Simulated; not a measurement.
## Levels of theory for LuVO4 (I4_1/a)

All numbers come from a PAW code. Calculated for a static, non-magnetic cell.

LuVO4 (I4_1/a) from a database of computed structures, relaxed with r2SCAN. Space group I4_1/a (No. 88), tetragonal; a = 4.969 Å, c = 10.992 Å in the conventional setting, 11.31 Å³ an atom. Lu is surrounded by 8 O at 2.30–2.34 Å; V is surrounded by 4 O at 1.72 Å; O is surrounded by 1 V at 1.72 Å and 2 Lu at 2.30–2.34 Å.

```
Lu V O
1.0
    -2.48463    2.48463    5.49607
     2.48463   -2.48463    5.49607
     2.48463    2.48463   -5.49607
Lu V O
2 2 8
Cartesian
  0.0000 0.0000 5.4961
  2.4846 0.0000 2.7480
  0.0000 0.0000 0.0000
  0.0000 2.4846 2.7480
  1.2123 1.7379 6.3879
  0.7467 1.2123 3.6399
  1.7379 1.2723 -1.8562
  1.2723 0.7467 0.8918
  1.2123 -0.7467 7.3523
  0.7467 3.6970 -0.8918
  1.7379 -1.2123 4.6042
  1.2723 3.2313 1.8562
```

Relaxed lattice by functional, symmetry kept:
```json
{"functional": "PBE", "k mesh": "6×6×6", "a (Å)": "5.013", "c (Å)": "11.131", "volume (Å³/atom)": "11.66"}
{"functional": "r2SCAN", "k mesh": "6×6×6", "a (Å)": "4.969", "c (Å)": "10.992", "volume (Å³/atom)": "11.31"}
{"functional": "PBEsol", "k mesh": "6×6×6", "a (Å)": "4.954", "c (Å)": "10.941", "volume (Å³/atom)": "11.19"}
{"functional": "LDA", "k mesh": "6×6×6", "a (Å)": "4.905", "c (Å)": "10.787", "volume (Å³/atom)": "10.81"}
```

Gaps on the r2SCAN cell, each the least over its mesh and the special points:
```csv
level,k mesh,gap (eV),kind,edges,least direct gap (eV),rough cost
LDA,8×8×8,2.52,direct,Γ,2.52,80 core-seconds
PBE,8×8×8,2.60,direct,Γ,2.60,110 core-seconds
r2SCAN,8×8×8,2.94,direct,Γ,2.94,2.6 core-minutes
r2SCANh,4×4×4,3.84,direct,Γ,3.84,19 core-minutes
HSE06,4×4×4,4.18,direct,Γ,4.18,15 core-minutes
DDH-PBE0,4×4×4,4.39,direct,Γ,4.39,23 core-minutes
PBE0,4×4×4,4.95,direct,Γ,4.95,15 core-minutes
```
PBE: smearing of 0.02 eV; the others have fixed occupations.
Wave cutoffs: 420 eV, 500 eV (r2SCAN, r2SCANh).
Costs come from shared machines and give only the order; PBE's includes the band path. The runs had 4 threads of Arm Neoverse V1, with other jobs on the host.

The HSE06 gap is direct at Γ: 4.18 eV.

r2SCAN covers 22 % of the step from PBE to HSE06, while HSE06 needs about 6 times r2SCAN's cost (on a coarser mesh). Among these functionals the gap stays direct.

Spin-orbit coupling is left out.

The meshes of the hybrids are coarse, so their gaps aren't converged to the digits shown.
